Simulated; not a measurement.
Write the native input for the program that does the following.

* Task: band structure
* Functional: PBEsol
* Potentials or basis: built-in PAW
* Cutoff: 420 eV (not typed: the program's choice for these potentials)
* k mesh: 9 × 9 × 9
* Occupations: fermi-dirac, width 0.05 eV
* Spin: non-collinear spin, ferromagnetic start, spin-orbit coupling
* Starting moments: [[1.0, 0.0, 0.0], [0.6, 0.0, 0.0], [0.6, 0.0, 0.0], [0.0, 0.0, 0.0], [0.0, 0.0, 0.0]] μB
* Path: [["G", "X", "Y", "S", "G", "Z", "S1", "N", "P", "Y1", "Z"], ["X", "P"]]
* Points for each segment of the path: 14

The system is YbCu2Si2.

```
Yb Cu Si
1.0
    -2.01830    2.01830    4.90160
     2.01830   -2.01830    4.90160
     2.01830    2.01830   -4.90160
Yb Cu Si
1 2 2
Direct
  0.00000 0.00000 0.00000
  0.25000 0.75000 0.50000
  0.75000 0.25000 0.50000
  0.38076 0.38076 0.00000
  0.61924 0.61924 0.00000
```

The cell comes from a database or a generator and needn't be the stable form of this composition.

One way to write it, as run:

input.yaml

```yaml
crystal:
  lattice:
    - [-2.018301, 2.018301, 4.901601]
    - [2.018301, -2.018301, 4.901601]
    - [2.018301, 2.018301, -4.901601]
  atoms:
    - { symbol: Yb, position: [0.0, 0.0, 0.0], spin: 1.0, spin_axis: [1.0, 0.0, 0.0] }
    - { symbol: Cu, position: [0.25, 0.75, 0.5], spin: 0.6, spin_axis: [0.6, 0.0, 0.0] }
    - { symbol: Cu, position: [0.75, 0.25, 0.5], spin: 0.6, spin_axis: [0.6, 0.0, 0.0] }
    - { symbol: Si, position: [0.38076, 0.38076, 0.0] }
    - { symbol: Si, position: [0.61924, 0.61924, 0.0] }
hamiltonian:
  xc: pbesol
  pseudopotentials: { kind: paw_fr }
magnetization:
  noncollinear: true
  spin_orbit: true
kpoints:
  mp_grid: { grid: [9, 9, 9] }
  band_path:
    path:
      - [[0.0, 0.0, 0.0], [0.5, -0.5, 0.0], [0.5, -0.5, 0.0847746418], [0.2923873209, -0.2923873209, 0.2923873209], [0.0, 0.0, 0.0], [0.5, 0.5, -0.5], [0.7076126791, 0.2923873209, -0.2923873209], [0.5, 0.0, 0.0], [0.75, -0.25, -0.25], [0.9152253582, 0.0847746418, -0.5], [0.5, 0.5, -0.5]]
      - [[0.5, -0.5, 0.0], [0.75, -0.25, -0.25]]
    npoints: 14
scf:
  occupations: { method: fermi_dirac, width: 0.05 }
  n_extra_bands: 12
output:
  forces: true
  stress: true
  eigenvalues: true
  fatbands: false
```

Potentials or basis: built-in PAW.

The run is started by

```bash
$ dft run input.yaml --threads 2 --pin off --max-ram 5632MiB --backend cpu --events-out ev --progress --plain --runs-dir out
```

Results of the run:

| Quantity | Value |
| --- | --- |
| Pressure | -5.4 GPa |
| Largest force | 0.112 eV/Å |
| Band gap on the k mesh | none (metal or under the smearing width) |
| Net moment | 0.00 μB per cell |
| Absolute moment | 0.00 μB per cell |

Caveat: without U or exact exchange the f levels are misplaced, which can close gaps and shift moments and volumes; the PAW data sets come from PBE, with cores solved anew for the run's functional, which leaves a small shift of forces and pressure; the starting moments weren't kept; the thresholds are loose for stress.

Wall time 13 min on 2 threads of Arm Neoverse V2, with other jobs on the host, peak memory 1.7 GiB.
